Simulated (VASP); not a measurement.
Input of a VASP 6.6.1 run:

The input INCAR:

```
SYSTEM = H4NF
  PREC = Accurate
  ENCUT = 520
  EDIFF = 1E-6
  ISMEAR = -1
  SIGMA = 0.02
  LREAL = .FALSE.
  LASPH = .TRUE.
  NELM = 100
  ALGO = Normal
  ISIF = 2
  LWAVE = .FALSE.
  LCHARG = .TRUE.
  GGA = PE
  LELF = .TRUE.
  LVHAR = .TRUE.
  NBANDS = 28
```

The input KPOINTS:

```
regular mesh
0
G
  5 5 3
  0 0 0
```

Contents of POSCAR:

```
H4NF
1.0
    4.4360000000      0.0000000000      0.0000000000
   -2.2180000000      3.8416886912      0.0000000000
    0.0000000000      0.0000000000      7.1580000000
H N F
8 2 2
Direct
    0.3333333333      0.6666666667      0.2273010876
    0.6666666667      0.3333333333      0.7273010876
    0.4623077930      0.5376922070      0.4230887837
    0.9246155861      0.4623077930      0.9230887837
    0.4623077930      0.9246155861      0.4230887837
    0.5376922070      0.4623077930      0.9230887837
    0.0753844139      0.5376922070      0.4230887837
    0.5376922070      0.0753844139      0.9230887837
    0.3333333333      0.6666666667      0.3743216251
    0.6666666667      0.3333333333      0.8743216251
    0.3333333333      0.6666666667     -0.0023890638
    0.6666666667      0.3333333333      0.4976109362
```

Potentials or basis: VASP PAW PBE potentials, release 64 (H, N, F).

The run is started by

```bash
$ cat potpaw_PBE.64/H/POTCAR potpaw_PBE.64/N/POTCAR potpaw_PBE.64/F/POTCAR > POTCAR
$ mpirun -np 1 vasp_std > vasp.out
```

What does it give for the pressure?

0.3 GPa.

What does it give for the band gap on the k mesh?

6.01 eV, indirect (least direct gap 6.25 eV).

What does it give for the largest force?

0.025 eV/Å.

Forces on the atoms (eV/Å):
```
H    0.000  0.000  0.025
H    0.000  0.000  0.025
H   -0.001  0.001 -0.004
H   -0.001 -0.001 -0.004
H    0.000 -0.002 -0.004
H    0.001 -0.001 -0.004
H    0.001  0.001 -0.004
H    0.000  0.002 -0.004
N    0.000  0.000  0.002
N    0.000  0.000  0.002
F    0.000  0.000 -0.014
F    0.000  0.000 -0.014
```

Caveat: an odd mesh through Γ misses points on the zone boundary, where band edges often lie.

Timing: the PBE single point behind this (12 atoms in its input) took 42 s of wall time on one MPI rank of Intel Xeon Platinum 8259CL (Skylake/Cascade Lake). The host was shared with other jobs.
